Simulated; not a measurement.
Crystal: CuO (Tenorite).

```
Cu O
1.0
     2.34185   -1.71130    0.00000
     2.34185    1.71130    0.00000
    -0.85003    0.00000    5.05787
Cu O
2 2
Direct
  0.50000 0.00000 0.50000
  0.00000 0.50000 0.00000
  0.41840 0.58160 0.75000
  0.58160 0.41840 0.25000
```

* Program: an electronic-structure code
* Task: relaxation of cell and atoms
* Functional: r2SCAN
* Dispersion: D4
* Potentials or basis: built-in PAW
* Cutoff: 500 eV (not typed: the program's choice for these potentials)
* k mesh: 10 × 10 × 5
* Occupations: fermi-dirac, width 0.05 eV
* Spin: no spin polarisation

At the start: volume 10.13 Å³/atom.

How do energy, volume and symmetry change on relaxing?

It ends after 13 steps and the volume is 10.63 Å³/atom (+4.9 %); space group P4_2/mmc (No. 131, to 0.05 Å).

Step by step:
```
step  energy change (eV)  largest force (eV/Å)  volume (Å³)
   1              0.0000                0.2844        40.54
   2             -0.0130                0.2297        40.49
   3             -0.0446                0.0549        40.97
   4             -0.0554                0.0312        41.29
   5             -0.0751                0.0085        42.12
   6             -0.0789                0.0036        42.37
   7             -0.0792                0.0009        42.34
   8             -0.0792                0.0000        42.38
   9             -0.0868                0.0003        42.38
  10             -0.0885                0.0007        42.48
  11             -0.0893                0.0046        42.54
  12             -0.0894                0.0003        42.53
  13             -0.0896                0.0003        42.53
```

Final structure:
```xyz
4
Lattice="2.0368 -2.0334 0.1597 2.0368 2.0334 0.1597 -0.3943 0.0000 5.1039" Properties=species:S:1:pos:R:3 pbc="T T T"
Cu    0.8212   -1.0167    2.6318
Cu    1.0184    1.0167    0.0799
O     1.7410   -0.0014    3.9877
O     1.9382    0.0014    1.4357
```

Caveat: the plane-wave basis is chosen anew once the cell has moved, so the energies of steps on either side of that aren't comparable; the run has no spin polarisation; pairwise dispersion overbinds metals, which lowers pressure and volume; the PAW data sets come from PBE, with cores solved anew for the run's functional, which leaves a small shift of forces and pressure.

Run time: the r2SCAN+D4 cell relaxation behind this (4 atoms in its input) needed 3.3 min of wall time on 2 threads of Arm Neoverse V1, with a peak memory of 0.57 GiB. The command was `dft run input.yaml --threads 2 --pin off --max-ram 5632MiB --backend cpu --events-out ev --progress --plain --runs-dir out`. The host was shared, so the time is rough. The program was a development build.
